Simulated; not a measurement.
## GaAgP₂Se₆ — electric field gradients

The cell is a computed structure from the Materials Project (it need not be an observed phase), taken as it stands.

```cif
data_GaAgP2Se6
_symmetry_space_group_name_H-M 'P-31c'
_symmetry_Int_Tables_number 163
_cell_length_a 6.3923
_cell_length_b 6.3923
_cell_length_c 13.8450
_cell_angle_alpha 90.000
_cell_angle_beta 90.000
_cell_angle_gamma 120.000
loop_
_atom_site_label
_atom_site_type_symbol
_atom_site_symmetry_multiplicity
_atom_site_Wyckoff_symbol
_atom_site_fract_x
_atom_site_fract_y
_atom_site_fract_z
Ga Ga 2 a 0.0000 0.0000 0.2500
Ag Ag 2 d 0.3333 0.6667 0.7500
P P 4 f 0.6667 0.3333 0.6698
Se Se 12 i 0.6795 0.9803 0.1263
```

One atom of each set is listed.

Level of theory: DFT, r2SCAN, plane waves and PAW, scalar-relativistic, 500 eV cutoff, Γ-centred 5×5×2 k-points, Fermi–Dirac smearing 0.02 eV.

Conventions: |V_zz| ≥ |V_yy| ≥ |V_xx|, η = (V_xx − V_yy)/V_zz, C_Q = eQV_zz/h.

69Ga: I = 3/2, Q = 171.0 mb. Q values from Pyykkö, Mol. Phys. 116, 1328 (2018).

| site | atoms | first shell | V_xx, V_yy, V_zz (10²¹ V/m²) | η | C_Q (MHz) |
| --- | --- | --- | --- | --- | --- |
| Ga | 2 | 6 Se at 2.62 Å | 0.68, 0.68, -1.35 | 0.00 | -5.59 |
| Ag | 2 | 6 Se at 2.87 Å | 0.92, 0.92, -1.84 | 0.00 | – |
| P | 4 | 3 Se at 2.20 Å, 1 P at 2.22 Å | 0.11, 0.11, -0.23 | 0.00 | – |
| Se | 12 | 1 P at 2.20 Å, 1 Ga at 2.62 Å; also 1 Ag at 2.87 Å | -12.80, -30.5, 43.3 | 0.41 | – |

An axis of threefold or higher order runs through Ga, Ag and P, so V_zz lies along it and η is zero. The structure holds P–P bonds (2.22 Å). At Se V_zz points along the shorter of its two bonds, to P (within 5°).

Ag, P, Se have no stable isotope with a ground-state quadrupole moment in the table, so no C_Q is given.

Without spin–orbit coupling (the program notes it for Ag) the gradients can shift by some per cent, and by up to a factor of two, as the program warns. With a gap of 0.9 eV on this mesh, small gradients can still move by 0.1 × 10²¹ V/m² or more as the k-mesh gets denser.

Hardware: 1 thread of Arm Neoverse V1 (aarch64; 8 cores open to the job, memory cap 2.5 GiB, no GPU), a shared host with a load of 0.5 a core. Wall time 3.5 min, CPU time 3.5 min, peak memory 2.1 GiB.
